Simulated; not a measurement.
# TaSeS (P3m1): reference runs

How does TaSeS come out in PBEsol? The cell is run as given and disturbed.

Program: an electronic-structure code. These are calculated values, not measurements. Logs are shortened: lines on timing, memory, paths and dates and some standing lists are left out, and cuts for length are marked.

### 1 The crystal as given

It takes space group P3m1 (No. 156, trigonal). The conventional cell has a = 3.433 Å, b = 3.433 Å, c = 6.400 Å, α = 90.00°, β = 90.00°, γ = 120.00°. Ta (site symmetry 3m) is surrounded by 3 S at 2.49 Å and 3 Se at 2.62 Å. Around Se (site symmetry 3m) lie 3 Ta at 2.62 Å. S (site symmetry 3m) is surrounded by 3 Ta at 2.49 Å.

The cell comes from a database or a generator and needn't be the stable form of this composition.

### 2 Single point, PBEsol

input.yaml reads:

```yaml
crystal:
  lattice:
    - [3.4333277683, 0.0, 0.0]
    - [-1.7166638842, 2.9733490669, 0.0]
    - [0.0, 0.0, 6.39995]
  atoms:
    - { symbol: Ta, position: [0.0, 0.0, 0.010597] }
    - { symbol: Se, position: [0.6666666667, 0.3333333333, 0.743908] }
    - { symbol: S, position: [0.3333333333, 0.6666666667, 0.245495] }
kpoints:
  mp_grid: { grid: [9, 9, 4] }
scf:
  occupations: { method: fermi_dirac, width: 0.05 }
hamiltonian:
  xc: pbesol
  pseudopotentials: { kind: all_electron, lapw: { basis_error: 0.001 } }
output:
  forces: true
  stress: true
  eigenvalues: true
  populations: true
```

Potentials or basis: all-electron LAPW, scalar-relativistic.

Launch:

```bash
$ dft run input.yaml --threads 2 --pin off --max-ram 8192MiB --backend cpu --events-out ev --progress --plain --runs-dir out
```

The log of the run:

```text
Warning: RAYON_NUM_THREADS=2 ignored (pool sized by the plan → 2); use --threads N
Ta: projections on atomic orbitals take those of the free atom 1s2 2s2 2p6 3s2 3p6 3d10 4s2 4p6 4d10 4f14 5s2 5p6 5d3 6s2, of charge +0.00 (hamiltonian.pseudopotentials.projection_atoms)
Se: projections on atomic orbitals take those of the free atom 1s2 2s2 2p6 3s2 3p6 3d10 4s2 4p4, of charge +0.00 (hamiltonian.pseudopotentials.projection_atoms)
S: projections on atomic orbitals take those of the free atom 1s2 2s2 2p6 3s2 3p4, of charge +0.00 (hamiltonian.pseudopotentials.projection_atoms)
LAPW: plane waves up to 8.716 Å⁻¹, error target 1.0e-3 eV per atom; small_component_spin mean_spin; S in spheres of 1.111 Å, 14 of its electrons in bands, Dirac shells []; Se in spheres of 1.239 Å, 24 of its electrons in bands, Dirac shells []; Ta in spheres of 1.377 Å, 43 of its electrons in bands, Dirac shells [] (how accurate: hamiltonian.pseudopotentials.lapw.basis_error, Limitations)
Engine: dft, aarch64-unknown-linux-gnu
Pseudopotentials: kind: all_electron
Pseudopotential: Ta, LAPW, valence charge 43, lapw/all_electron/scalar/gaussian/Ta, Koelling and Harmon's equation, gaussian nucleus
Pseudopotential: Se, LAPW, valence charge 24, lapw/all_electron/scalar/gaussian/Se, Koelling and Harmon's equation, gaussian nucleus
Pseudopotential: S, LAPW, valence charge 14, lapw/all_electron/scalar/gaussian/S, Koelling and Harmon's equation, gaussian nucleus
Functional definition: PBEsol
  exchange = pbesol_x
  correlation = pbesol_c
Crystal: 3 atoms, lattice volume = 65.334 Å³
Basis set: ecut = 289.44027341425146 eV, 737 PW (Γ), exchange–correlation at level 2
Bands: 49, of which v1, the nominal top of the filled ones, is band 41 counted from 1 (40 counted from 0)
Symmetry: 6 space group operations
Space group: P3m1 (ITA 156), of the structure as read, at distance tolerance 4.0e-5 Å
k-points: 43 of 324 (time reversal used)
Non-local potential: Ta, projectors of the file, none
Non-local potential: Se, projectors of the file, none
Non-local potential: S, projectors of the file, none
Initial density: superposition of atomic densities (chi_scale 0.1, normalization cell, long waves kept (reshape's long-wave potential 0.31 eV rms))
Initial wavefunctions: plane waves of lowest kinetic energy (no species holds an atomic orbital)
Functional: x = pbesol(κ = 0.804, μ = 0.12345679012345678), c = pbesol(β = 0.046)
iter 1 solved again at ethr=1.36e-3 eV; its pass at ethr=1.00e-1 eV (dr2=1.10e0 eV) is discarded
SCF iter   1: F=—  HF=-501372.979491 eV  |F-HF|=—  |Δ(HF+E_count)|=         —  Δρ=3.58e-2  dr2=1.10e0  ethr=1.36e-3  ⟨swp⟩=2.0  Hψ=13113  notcnv=0
preconditioner: auto → LDOS  [metal: Δε(μ)=0.084 eV  Ē_g=16.998 eV  σ=0.050 eV  W_gap=0.36  n_scr=22 (ndim 8)  ℏωp=25.6 eV  f_vac=0.174  D(μ)=1.44/eV (n_scr^D=4)  β→1.0]
SCF iter   2: F=—  HF=-501372.685090 eV  |F-HF|=—  |Δ(HF+E_count)|=   2.94e-1  Δρ=1.70e-2  dr2=2.29e-1  ethr=1.36e-3  ⟨swp⟩=3.0  Hψ=6955  notcnv=0
SCF iter   3: F=—  HF=-501372.569792 eV  |F-HF|=—  |Δ(HF+E_count)|=   1.15e-1  Δρ=5.82e-3  dr2=3.16e-2  ethr=2.83e-4  ⟨swp⟩=3.0  Hψ=6917  notcnv=0
SCF iter   4: F=—  HF=-501372.522725 eV  |F-HF|=—  |Δ(HF+E_count)|=   4.71e-2  Δρ=3.08e-3  dr2=8.11e-3  ethr=3.91e-5  ⟨swp⟩=2.0  Hψ=6227  notcnv=0
iter 5 solved again at ethr=5.73e-7 eV; its pass at ethr=1.00e-5 eV (dr2=4.64e-4 eV) is discarded
SCF iter   5: F=—  HF=-501372.518544 eV  |F-HF|=—  |Δ(HF+E_count)|=         —  Δρ=7.84e-4  dr2=4.65e-4  ethr=5.73e-7  ⟨swp⟩=2.0  Hψ=10527  notcnv=0
the basis was enlarged: its passes take 250.5 KiB over the memory plan, 2 of 2 planned eigensolver slots
SCF iter   6: F=—  HF=-501372.518459 eV  |F-HF|=—  |Δ(HF+E_count)|=   8.50e-5  Δρ=1.64e-4  dr2=2.36e-5  ethr=5.73e-7  ⟨swp⟩=2.0  Hψ=6224  notcnv=0
SCF iter   7: F=—  HF=-501372.518447 eV  |F-HF|=—  |Δ(HF+E_count)|=   1.26e-5  Δρ=5.37e-5  dr2=1.58e-6  ethr=2.91e-8  ⟨swp⟩=2.0  Hψ=6225  notcnv=0
SCF iter   8: F=—  HF=-501372.518446 eV  |F-HF|=—  |Δ(HF+E_count)|=   3.63e-7  Δρ=1.67e-5  dr2=1.73e-7  ethr=1.95e-9  ⟨swp⟩=2.3  Hψ=6241  notcnv=0
SCF iter   9: F=-501372.518446 eV  HF=-501372.518446 eV  |F-HF|=1.58e-8  |Δ(HF+E_count)|=   1.98e-7  Δρ=4.45e-6  dr2=9.53e-9  ethr=2.13e-10  ⟨swp⟩=2.1  Hψ=6227  notcnv=0
SCF 1 converged in 9 iterations: F = -501372.518446 eV  dr2 = 9.53e-9
SCF converged after 9 iterations
Free energy (F): -501372.518446 eV
Harris-Foulkes:  -501372.518446 eV  (|F-HF|=1.58e-8)
Internal energy: -501372.503073 eV  (E = F + TS)
E sigma→0 (E₀):  -501372.510759 eV
Entropy (-TS):   -0.015374 eV (-5.125 meV/atom)
Fermi energy:    12.343987 eV
--- Per-component energies (eV) ---
  E_band       = -7375.316845
  E_kinetic    = 552280.952677
  E_xc         = -11526.215294
  E_electrostatic = -1042127.240455  (all electrons and nuclei)
  E_smearing   = -0.015374  (= −TS)
  E_closure    = -0.000000  (closes the sum)
  E_atoms      = -501351.039884  (free atoms, spherical and without spin; not in F)
  Σ components = -501372.518446   (vs F -501372.518446, Δ=0.00e0)
  Basis errors (estimates in eV, not in F): energy 3.3e-4 per atom: plane waves 3.0e-4 (1.7e-4 summed), levels above the bands 6.1e-80, relativity 6.4e-8, radial functions 3.1e-5, core shells 4.4e-8; eigenvalues (radial functions only) 1.4e-6; not estimated: angular momenta, meshes, grids; target (lapw.basis_error) 1.0e-3; muffin-tin radii S 1.111 Å, Se 1.239 Å, Ta 1.377 Å
--- Forces (eV/Å), atoms counted from 1 ---
  atom   1  Ta     0.00000000     0.00000000    -0.01638038
  atom   2  Se    -0.00000000    -0.00000000     0.42049996
  atom   3  S      0.00000000     0.00000000    -0.40413801
  max |Σ_I F_I| component: 1.84e-5 eV/Å
--- Stress (GPa, compression-positive) ---
       -4.437032       0.000000       0.000000
        0.000000      -4.437032       0.000000
        0.000000       0.000000      -4.126646
  P = ⅓ Tr σ = -4.3336 GPa (-43.336 kbar)
--- Band table (eV; the first three rows and the last of 43) ---
  k-point 0: bands = ["-383.4188", "-383.4188", "-383.3924", "-205.2042", "-205.2042", "-205.1804", "-205.1754", "-205.1754", "-195.2948", "-193.0952", "-138.1525", "-138.1525", "-138.1493", "-134.9647", "-134.9647", "-134.9503", "-56.3970", "-35.4044", "-35.4044", "-35.3944", "-35.3944", "-35.3884", "-22.8442", "-22.8397", "-22.8397", "-8.2908", "-8.2687", "-8.2491", "-8.2491", "-8.2392", "-8.2321", "-8.2321", "-2.3039", "-0.7926", "5.8349", "8.8828", "8.8828", "10.8640", "12.1551", "12.1551", "12.3644", "12.5527", "12.5527", "16.1628", "16.1628", "16.7744", "17.6647", "21.4543", "21.4543"]
  k-point 1: bands = ["-383.4188", "-383.4188", "-383.3924", "-205.2042", "-205.2042", "-205.1804", "-205.1754", "-205.1754", "-195.2948", "-193.0952", "-138.1525", "-138.1525", "-138.1493", "-134.9647", "-134.9647", "-134.9503", "-56.3970", "-35.4044", "-35.4044", "-35.3944", "-35.3944", "-35.3884", "-22.8442", "-22.8397", "-22.8397", "-8.2908", "-8.2687", "-8.2491", "-8.2491", "-8.2392", "-8.2321", "-8.2321", "-2.2178", "-0.9444", "6.2266", "8.8923", "8.8923", "9.8707", "12.1052", "12.1052", "12.5448", "12.5448", "12.8871", "16.2894", "16.2894", "17.2854", "17.9157", "21.5260", "21.5260"]
  k-point 2: bands = ["-383.4188", "-383.4188", "-383.3924", "-205.2042", "-205.2042", "-205.1804", "-205.1754", "-205.1754", "-195.2948", "-193.0952", "-138.1525", "-138.1525", "-138.1493", "-134.9647", "-134.9647", "-134.9503", "-56.3970", "-35.4044", "-35.4044", "-35.3944", "-35.3944", "-35.3884", "-22.8442", "-22.8397", "-22.8397", "-8.2908", "-8.2687", "-8.2491", "-8.2491", "-8.2392", "-8.2321", "-8.2321", "-2.1095", "-1.1153", "6.7742", "8.9019", "8.9019", "8.9745", "12.0565", "12.0565", "12.5371", "12.5371", "13.1466", "16.4197", "16.4197", "17.6848", "18.5700", "20.8344", "21.5737"]
  k-point 42: bands = ["-383.4188", "-383.4188", "-383.3924", "-205.2042", "-205.2042", "-205.1804", "-205.1754", "-205.1754", "-195.2948", "-193.0952", "-138.1525", "-138.1525", "-138.1493", "-134.9647", "-134.9647", "-134.9503", "-56.3871", "-35.4035", "-35.4032", "-35.3948", "-35.3945", "-35.3870", "-22.9941", "-22.9905", "-22.7950", "-8.2838", "-8.2755", "-8.2483", "-8.2475", "-8.2367", "-8.2367", "-8.2316", "-0.3734", "-0.3469", "7.2189", "7.2279", "7.3914", "8.7730", "9.0029", "9.0569", "13.5747", "13.6048", "13.7455", "16.8893", "17.1609", "19.1317", "19.6183", "19.9303", "20.0654"]
--- Löwdin populations: 3 sites ---
  site symbol       q [e]
     0     Ta     72.4676
     1     Se     34.1363
     2      S     16.2165
  spilling = 0.001460 (of n_electrons = 123.000000)
```

Run time: 29 s. Hardware: 2 threads of Arm Neoverse V2, shared host; peak memory 0.5 GiB.

Results:

```yaml
Free_energy: -501372.5184 eV
Pressure: -4.3 GPa
Largest_force: 0.420 eV/Å
Band_gap_on_the_k_mesh: none (metal or under the smearing width)
Loewdin_charges: Ta +0.53; Se -0.14; S -0.22 e
```

Forces in eV/Å, atoms in the order of the input:
```
Ta   0.000  0.000 -0.016
Se   0.000  0.000  0.420
S    0.000  0.000 -0.404
```

Caveat: the atomic charges don't sum to the cell's charge; this functional lacks dispersion, which binds the layers, so the pressure and a relaxed spacing across them are unreliable. The run has no spin-orbit coupling, so splittings on Ta are missing.

### 3 Single point, PBEsol (atoms moved at random, drawn with an rms of 0.05 Å)

input.yaml: that of step 2 with these lines changed.

```diff
@@ -6,5 +6,5 @@
   atoms:
-    - { symbol: Ta, position: [0.0, 0.0, 0.010597] }
-    - { symbol: Se, position: [0.6666666667, 0.3333333333, 0.743908] }
-    - { symbol: S, position: [0.3333333333, 0.6666666667, 0.245495] }
+    - { symbol: Ta, position: [0.023178, 0.015818, 0.010896] }
+    - { symbol: Se, position: [0.660138, 0.334101, 0.746625] }
+    - { symbol: S, position: [0.337111, 0.675477, 0.248532] }
 kpoints:
```

Potentials or basis: all-electron LAPW, scalar-relativistic.

Launch:

```bash
$ dft run input.yaml --threads 2 --pin off --max-ram 8192MiB --backend cpu --events-out ev --progress --plain --runs-dir out
```

The log of the run:

```text
Warning: RAYON_NUM_THREADS=2 ignored (pool sized by the plan → 2); use --threads N
Ta: projections on atomic orbitals take those of the free atom 1s2 2s2 2p6 3s2 3p6 3d10 4s2 4p6 4d10 4f14 5s2 5p6 5d3 6s2, of charge +0.00 (hamiltonian.pseudopotentials.projection_atoms)
Se: projections on atomic orbitals take those of the free atom 1s2 2s2 2p6 3s2 3p6 3d10 4s2 4p4, of charge +0.00 (hamiltonian.pseudopotentials.projection_atoms)
S: projections on atomic orbitals take those of the free atom 1s2 2s2 2p6 3s2 3p4, of charge +0.00 (hamiltonian.pseudopotentials.projection_atoms)
LAPW: plane waves up to 9.073 Å⁻¹, error target 1.0e-3 eV per atom; small_component_spin mean_spin; S in spheres of 1.134 Å, 14 of its electrons in bands, Dirac shells []; Se in spheres of 1.203 Å, 24 of its electrons in bands, Dirac shells []; Ta in spheres of 1.336 Å, 43 of its electrons in bands, Dirac shells [] (how accurate: hamiltonian.pseudopotentials.lapw.basis_error, Limitations)
[... 8 set-up lines as earlier in the session ...]
Crystal: 3 atoms, lattice volume = 65.334 Å³
Basis set: ecut = 313.6107197836586 eV, 823 PW (Γ), exchange–correlation at level 2
Bands: 49, of which v1, the nominal top of the filled ones, is band 41 counted from 1 (40 counted from 0)
Symmetry: 1 space group operations
Space group: P1 (ITA 1), of the structure as read, at distance tolerance 4.0e-5 Å
[... 27 lines left out ...]
Fermi energy:    12.347935 eV
--- Per-component energies (eV) ---
  E_band       = -7375.137825
  E_kinetic    = 552281.072088
  E_xc         = -11526.229833
  E_electrostatic = -1042127.323986  (all electrons and nuclei)
  E_smearing   = -0.015587  (= −TS)
  E_closure    = 0.000000  (closes the sum)
  E_atoms      = -501351.039884  (free atoms, spherical and without spin; not in F)
  Σ components = -501372.497318   (vs F -501372.497318, Δ=0.00e0)
  Basis errors (estimates in eV, not in F): energy 3.2e-4 per atom: plane waves 2.9e-4 (1.6e-4 summed), levels above the bands 6.2e-80, relativity 5.4e-8, radial functions 3.0e-5, core shells 1.2e-7; eigenvalues (radial functions only) 1.3e-6; not estimated: angular momenta, meshes, grids; target (lapw.basis_error) 1.0e-3; muffin-tin radii S 1.134 Å, Se 1.203 Å, Ta 1.336 Å
--- Forces (eV/Å), atoms counted from 1 ---
  atom   1  Ta    -0.43652092    -0.21355415     0.36915717
  atom   2  Se     0.29111907     0.18878236     0.20329824
  atom   3  S      0.14539945     0.02477082    -0.57247067
  max |Σ_I F_I| component: 1.53e-5 eV/Å
--- Stress (GPa, compression-positive) ---
       -4.124569       0.258389      -0.657967
        0.258389      -4.643037      -0.676684
       -0.657967      -0.676684      -3.869177
  P = ⅓ Tr σ = -4.2123 GPa (-42.123 kbar)
--- Band table (eV; the first three rows and the last of 163) ---
  k-point 0: bands = ["-383.4056", "-383.4031", "-383.3771", "-205.1902", "-205.1894", "-205.1655", "-205.1617", "-205.1590", "-195.3189", "-193.0859", "-138.1490", "-138.1415", "-138.1377", "-134.9956", "-134.9880", "-134.9689", "-56.3831", "-35.4357", "-35.4302", "-35.4184", "-35.4166", "-35.4104", "-22.8338", "-22.8286", "-22.8254", "-8.2766", "-8.2547", "-8.2348", "-8.2346", "-8.2240", "-8.2176", "-8.2165", "-2.3102", "-0.7863", "5.8354", "8.9132", "8.9362", "10.8903", "11.9328", "11.9744", "12.3839", "12.6653", "12.7622", "16.1025", "16.1370", "16.7877", "17.7223", "21.4381", "21.4928"]
  k-point 1: bands = ["-383.4056", "-383.4031", "-383.3771", "-205.1902", "-205.1894", "-205.1655", "-205.1617", "-205.1590", "-195.3189", "-193.0859", "-138.1490", "-138.1415", "-138.1377", "-134.9956", "-134.9880", "-134.9689", "-56.3831", "-35.4357", "-35.4302", "-35.4184", "-35.4166", "-35.4104", "-22.8338", "-22.8286", "-22.8254", "-8.2766", "-8.2547", "-8.2348", "-8.2346", "-8.2240", "-8.2176", "-8.2165", "-2.2249", "-0.9374", "6.2281", "8.9211", "8.9361", "9.8946", "11.9304", "11.9363", "12.6349", "12.7396", "12.9001", "16.2288", "16.2493", "17.3353", "17.9429", "21.5177", "21.5295"]
  k-point 2: bands = ["-383.4056", "-383.4031", "-383.3771", "-205.1902", "-205.1894", "-205.1655", "-205.1617", "-205.1590", "-195.3189", "-193.0859", "-138.1490", "-138.1415", "-138.1377", "-134.9956", "-134.9880", "-134.9689", "-56.3831", "-35.4357", "-35.4302", "-35.4184", "-35.4166", "-35.4104", "-22.8338", "-22.8286", "-22.8254", "-8.2766", "-8.2547", "-8.2347", "-8.2346", "-8.2240", "-8.2176", "-8.2165", "-2.1181", "-1.1069", "6.7789", "8.8074", "8.9360", "9.1276", "11.8938", "11.8968", "12.6278", "12.7191", "13.1543", "16.3566", "16.3744", "17.7800", "18.5420", "20.8465", "21.5764"]
  k-point 162: bands = ["-383.4056", "-383.4031", "-383.3771", "-205.1902", "-205.1894", "-205.1655", "-205.1617", "-205.1590", "-195.3189", "-193.0859", "-138.1490", "-138.1415", "-138.1377", "-134.9956", "-134.9880", "-134.9689", "-56.3750", "-35.4346", "-35.4303", "-35.4189", "-35.4160", "-35.4091", "-23.0161", "-22.8885", "-22.7917", "-8.2669", "-8.2645", "-8.2375", "-8.2304", "-8.2227", "-8.2190", "-8.2168", "-0.8489", "-0.3969", "6.4278", "7.3150", "8.4594", "8.7151", "9.8009", "10.0079", "12.0395", "14.2767", "15.0232", "15.8079", "16.7174", "17.6837", "18.7398", "20.4712", "21.2594"]
--- Löwdin populations: 3 sites ---
  site symbol       q [e]
     0     Ta     72.4717
     1     Se     34.1294
     2      S     16.2197
  spilling = 0.001457 (of n_electrons = 123.000000)
```

Run time: 2 min. Hardware: 2 threads of Arm Neoverse V2, shared host; peak memory 1.1 GiB.

Results:

- Free energy: -501372.4973 eV
- Pressure: -4.2 GPa
- Largest force: 0.610 eV/Å
- Band gap on the k mesh: none (metal or under the smearing width)
- Loewdin charges: Ta +0.53; Se -0.13; S -0.22 e

Forces in eV/Å, atoms in the order of the input:
```
Ta  -0.437 -0.214  0.369
Se   0.291  0.189  0.203
S    0.145  0.025 -0.572
```

Stress tensor (GPa, compression positive):
```
-4.12  0.26 -0.66
 0.26 -4.64 -0.68
-0.66 -0.68 -3.87
```

Levels at points of the mesh, in eV from the Fermi level:
| k point | band 39 | band 40 | band 41 | band 42 | band 43 | band 44 |
| --- | --- | --- | --- | --- | --- | --- |
| (0.00, 0.00, 0.00) | -0.42 | -0.37 | 0.04 | 0.32 | 0.41 | 3.75 |
| (0.00, 0.00, -0.50) | -0.45 | -0.45 | 0.28 | 0.37 | 0.81 | 4.01 |

Caveat: the atomic charges don't sum to the cell's charge. The run has no spin-orbit coupling, so splittings on Ta are missing.
